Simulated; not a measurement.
Y, hcp: geometry optimisation

Theory: DFT, PBEsol, plane waves (420 eV) with PAW, scalar-relativistic. The PAW files were generated under PBE, with cores re-solved for the functional.

k-point mesh 10×10×6, Fermi-Dirac smearing 0.05 eV, starting moments 1.00 ×2 μB. Cell and atoms relax.

Starting structure:

```
Y
1.0
     3.64740    0.00000    0.00000
    -1.82370    3.15874    0.00000
     0.00000    0.00000    5.73060
Y
2
Direct
  0.33333 0.66667 0.25000
  0.66667 0.33333 0.75000
```

Q: What cell does the relaxation end in?

A: P6_3/mmc with a = 3.600 Å, c = 5.577 Å (c/a = 1.549); 31.30 Å³ per atom against 33.01 at the start (-5.2 %).

Q: How much energy does the relaxation gain?

A: 12.6 meV per atom.

Path of the relaxation (the plane waves are chosen anew near the end, which can shift the energy a little):

```
step  E − E(final) (meV/atom)  V (Å³/atom)  P (GPa)  max force (eV/Å)
   0                    12.56       33.012    -2.11             0.000
   1                     0.03       31.266     0.06             0.000
   2                    -0.04       31.302     0.01             0.000
   3                     0.00       31.302     0.01             0.000
```

Q: Which magnetic state does it end in?

A: non-magnetic.

Time and hardware: the PBEsol relaxation behind this (2 atoms in its input) took 9 s on 4 threads (processor not recorded). The program was a development build.
